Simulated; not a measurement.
## CuO: relaxation of cell and atoms with LDA

CuO:

```
Cu O
1.0
     2.87950    0.00000    0.00000
     0.03907    2.87928    0.00000
     0.01750    0.01724    5.17634
Cu O
2 2
Direct
  0.00000 0.50000 0.00000
  0.50000 0.00000 0.50000
  0.99842 0.00167 0.74989
  0.00158 0.99833 0.25011
```

The cell comes from a database or a generator and needn't be the stable form of this composition.

| Property | Result |
| --- | --- |
| Program | unnamed code |
| Task | relaxation of cell and atoms |
| Functional | LDA |
| Potentials or basis | all-electron LAPW, scalar-relativistic |
| Basis error allowed | 0.002 eV/atom |
| k mesh | 7 × 7 × 4 |
| Occupations | fermi-dirac, width 0.05 eV |
| Spin | no spin polarisation |

```
Relaxed volume                         : 10.28 Å³/atom
Relaxed cell                           : a = 2.854 Å, b = 2.854 Å, c = 5.048 Å, α = 89.98°, β = 89.98°, γ = 89.90°
Space group after relaxing (to 0.05 Å) : P4_2/mmc (No. 131)
Energy gained by relaxing              : 14.4 meV/atom
Ionic steps                            : 6
Pressure after relaxing                : 0.0 GPa
```

Step by step:
```
step  energy change (eV)  largest force (eV/Å)  volume (Å³)
   1              0.0000                0.0156        42.92
   2             -0.0421                0.0111        42.03
   3             -0.0573                0.0042        41.03
   4             -0.0575                0.0015        41.09
   5             -0.0576                0.0004        41.11
   6             -0.0576                0.0003        41.11
```

Final structure:
```
CELL_PARAMETERS angstrom
2.85391 -0.01685 -0.00433
0.02188 2.85387 -0.00432
0.00945 0.00933 5.04755
ATOMIC_POSITIONS crystal
Cu 0.00000 0.50000 0.00000
Cu 0.50000 0.00000 0.50000
O 0.99986 0.00015 0.75000
O 0.00014 0.99985 0.25000
```

It took 110 s on 2 threads of Arm Neoverse V1, on a shared host, peak memory 0.78 GiB.

Caveat: the k mesh is thin for a metal, which can move the energy by tens of meV per atom; the run has no spin polarisation.
